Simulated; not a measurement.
# Calculated gradients around a point defect for ZnS with Cs replacing Zn

Defect: Cs replacing Zn, cell charge -1, 32 atoms; a supercell of ZnS (space group P6_3mc) built from a structure deposited in the COD, with the ions relaxed around the defect (PBE).

Space group P3m1 (No. 156); a = 7.6454, c = 12.5200 Å, γ = 120.00°.

| site | Wyckoff | site symmetry | x | y | z |
| --- | --- | --- | --- | --- | --- |
| Zn1 | 3d | .m. | 0.8336 | 0.6672 | 0.9883 |
| Zn3 | 1b | 3m. | 0.3333 | 0.6667 | 0.0002 |
| Zn5 | 3d | .m. | 0.8263 | 0.6526 | 0.5097 |
| Zn7 | 1b | 3m. | 0.3333 | 0.6667 | 0.4892 |
| Cs | 1a | 3m. | 0.0000 | 0.0000 | 0.3067 |
| Zn10 | 3d | .m. | 0.9882 | 0.4941 | 0.2348 |
| Zn13 | 3d | .m. | 0.1675 | 0.8325 | 0.7448 |
| Zn16 | 1c | 3m. | 0.6667 | 0.3333 | 0.7599 |
| S17 | 3d | .m. | 0.8236 | 0.6471 | 0.1673 |
| S19 | 1b | 3m. | 0.3333 | 0.6667 | 0.1866 |
| S21 | 3d | .m. | 0.8262 | 0.6524 | 0.6962 |
| S23 | 1b | 3m. | 0.3333 | 0.6667 | 0.6769 |
| S25 | 1a | 3m. | 0.0000 | 0.0000 | 0.5379 |
| S26 | 3d | .m. | 0.9953 | 0.4976 | 0.4298 |
| S29 | 3d | .m. | 0.1689 | 0.8311 | 0.9308 |
| S32 | 1c | 3m. | 0.6667 | 0.3333 | 0.9370 |

One atom of each set is listed.

All values are calculated (DFT, PBE, plane waves and PAW, scalar-relativistic, 420 eV cutoff, Γ-centred 3×3×2 k-points, Fermi–Dirac smearing 0.01 eV, cell charge -1), not measured.

C_Q = eQV_zz/h, which is 24.18 MHz for Q = 1 b and V_zz = 10²¹ V/m²; η = (V_xx − V_yy)/V_zz.

Moments used: Q(133Cs) = -3.430 mb; Q(33S) = -69.40 mb; Q(67Zn) = 122.0 mb.

The last gradient column comes from a run on the pure host: its own cell of 8 atoms at the same lattice, PBE, 10×10×3 k-points, ions relaxed with PBE. Small differences can come from the two k-meshes.

(1) What gradients do the nuclei at and around the defect feel?

Results:

(1) The run is not spin-polarised.

| site | atoms alike | distance (Å) | V_zz (10²¹ V/m²) | η | C_Q (MHz) | V_zz (η) in the pure host |
| --- | --- | --- | --- | --- | --- | --- |
| Cs | 1 | 0.00 | -22.6 | 0.00 | 1.88 | Zn -0.007 (0.00) |
| S25 | 1 | 2.89 | -12.79 | 0.00 | 21.5 | 0.18 (0.00) |
| S17 | 3 | 2.92 | -12.38 | 0.02 | 20.8 | 0.11 (0.00) |
| Zn5 | 3 | 3.43 | -3.09 | 0.08 | -9.12 | 0.15 (0.00) |
| Zn10 | 3 | 3.93 | 4.93 | 0.31 | 14.5 | -0.007 (0.00) |
| S26 | 3 | 4.12 | -1.05 | 0.51 | 1.76 | 0.18 (0.00) |
| Zn1 | 3 | 4.55 | -1.74 | 0.83 | -5.13 | 0.15 (0.00) |
| S19 | 1 | 4.66 | 0.59 | 0.00 | -0.994 | 0.11 (0.00) |
| Zn7 | 1 | 4.97 | 0.45 | 0.00 | 1.34 | 0.15 (0.00) |
| S23 | 1 | 6.40 | 0.27 | 0.00 | -0.447 | 0.11 (0.00) |
| Zn16 | 1 | 7.19 | -1.92 | 0.00 | -5.66 | -0.007 (0.00) |

The nearest sites are listed, then the nearest (where missing) and the farthest of each element: 11 of 16 sites, with |V_zz| up to 2.79 on the others.

Against the pure host, among the host's own atoms, the gradient tensor moves most on S25 at 2.89 Å, by 12.98 along its most changed direction (V_zz from 0.18 to -12.79); on Zn16, the farthest listed (7.19 Å), it moves by 1.91. On S17 and Zn5 the largest value lies along another axis than in the host, so the two V_zz can't be compared directly. On S25 and Zn1 the defect's part outweighs the host's, and V_zz turns sign along the same axis.

The impurity has 4 S at 2.89–2.92 Å. It stands 0.7 Å off the host's site.

The defect repeats with the cell of 32 atoms, so it feels its images. Zn10, S26, S19, Zn7, S23 and Zn16 lie about as near to a second image as to the first, so V_zz and η there (zeros too) aren't those beside a lone defect. The relaxation keeps the site symmetry 3m of the start, so the impurity can move only along its axis; a start off the site could end lower. A uniform background compensates the cell's charge. Without spin–orbit coupling (the program notes it for Cs) the gradients can shift by some per cent, and by up to a factor of two, as the program warns. The cell keeps the host's lattice, and with the defect in it the PBE pressure is 5 GPa (in a charged cell this depends on the convention for the mean potential).

Of two timed runs behind this (inputs of 8 to 32 atoms), the shorter took 65 s of wall time and the longer 10 min, on one thread of Arm Neoverse N1 or Arm Neoverse V2. Launch command: `dft run input.yaml --threads 1 --pin off --max-ram 3072MiB --backend cpu --events-out ev --progress --plain --runs-dir out`. The machines were shared, so the times are rough. The program was a development build.
